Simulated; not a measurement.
# GaP: the change of energy above lowest point and pressure with volume scale

Free energy against uniform scaling of the volume at fixed shape and fractions; periodic cell, basis, potentials, k mesh and filling as listed. The results are calculated, by an electronic-structure code.

The cell before it is scaled or strained (space group R-3m, No. 166):
```
cell vectors (Å)
   1.9430     1.1218     6.4308
  -1.9430     1.1218     6.4308
   0.0000    -2.2436     6.4308
atoms (fractions of the cell vectors)
Ga  0.43537  0.43537  0.43537
Ga  0.56463  0.56463  0.56463
P   0.05739  0.05739  0.05739
P   0.94261  0.94261  0.94261
```

Settings of every row: functional r2SCAN; dispersion none; potentials PAW; wave cutoff 380 eV; density cutoff 1520 eV; k mesh 6x6x6; k shift 0x0x0; occupations fixed; smearing width 0 eV; spin none; xc grid level 3.

Limits: cutoff under the advised one; the cell comes from a prototype or a list of computed structures and needn't be the stable phase.

```
row  volume scale  V (Å³/atom)  energy above lowest point (meV/atom)  pressure (GPa)
  1          0.92       19.343                                  15.2            4.87
  2        0.9467       19.905                                   3.1            2.11
  3        0.9733       20.464                                     0           -0.27
  4             1       21.025                                     ?               ?
  5        1.0267       21.587                                  15.9           -4.08
  6        1.0533       22.146                                  32.9           -5.59
  7          1.08       22.707                                  54.8           -6.89
```

Question: what energy above lowest point and pressure should row 4 give?

Worked fit of energy above lowest point. Take u = (V_r/V)^(2/3) − 1 with V_r = 21.026 Å³ an atom, which is twice the finite (Eulerian) strain; such expansions in the strain, on which the Birch-Murnaghan equation of state is built, carry the rest volume and the bulk modulus. The shown rows have u = 0.0572, 0.0372, 0.01823, -0.0174, -0.03401, -0.04998. Least squares give energy above lowest point = 4.63 − 456.7 × u + 11073 × u² + 2499 × u³ meV/atom; a parabola predicts inner rows, each left out in turn, worse (root mean square 0.13 against 0.033 meV/atom). All shown rows lie on it to the printed digit. Its lowest point lies at u = 0.0205, or V = 20.4 Å³ an atom, and the curvature there gives the bulk modulus at fixed shape and fractions, B = (4/9)(1 + u)² E″(u)/V = 81.6 GPa. Letting shape and atoms relax would as a rule lower it, by much in layered, chain or molecular crystals. The withheld row has u = 3e-05, so the fit gives 4.63 − 456.7 × (3e-05) + 11073 × (3e-05)² + 2499 × (3e-05)³ = 4.6 meV/atom.

The calculation gave 4.6 meV/atom. The fit meets it to the printed digit.

Worked fit of pressure. Take u = (V_r/V)^(2/3) − 1 with V_r = 21.026 Å³ an atom, which is twice the finite (Eulerian) strain; such expansions in the strain, on which the Birch-Murnaghan equation of state is built, carry the rest volume and the bulk modulus. The shown rows have u = 0.0572, 0.0372, 0.01823, -0.0174, -0.03401, -0.04998. Least squares give pressure = −2.318 + 106.76 × u + 317.9 × u² + 230 × u³ GPa; a parabola predicts inner rows, each left out in turn, worse (root mean square 0.014 against 0.0078 GPa). The rows lie off it by 0.00, 0.00, -0.01, 0.00, 0.00, 0.00. The pressure vanishes at u = 0.0204, or V = 20.4 Å³ an atom, and there the bulk modulus at fixed shape and fractions is B = −V dP/dV = (2/3)(1 + u) dP/du = 81.7 GPa. Letting shape and atoms relax would as a rule lower it, by much in layered, chain or molecular crystals. The withheld row has u = 3e-05, so the fit gives −2.318 + 106.76 × (3e-05) + 317.9 × (3e-05)² + 230 × (3e-05)³ = -2.31 GPa.

The calculation gave -2.32 GPa. The fit lies 0.01 GPa (0.085 % of the column's range) above it, one unit of the last digit.

Run times: 7 timed runs behind this (inputs of 4 atoms) took 4.8 to 6.5 s of wall time each (median 5.5 s), on one thread of Arm Neoverse V2. The hosts were shared with other jobs. The program was a development build.
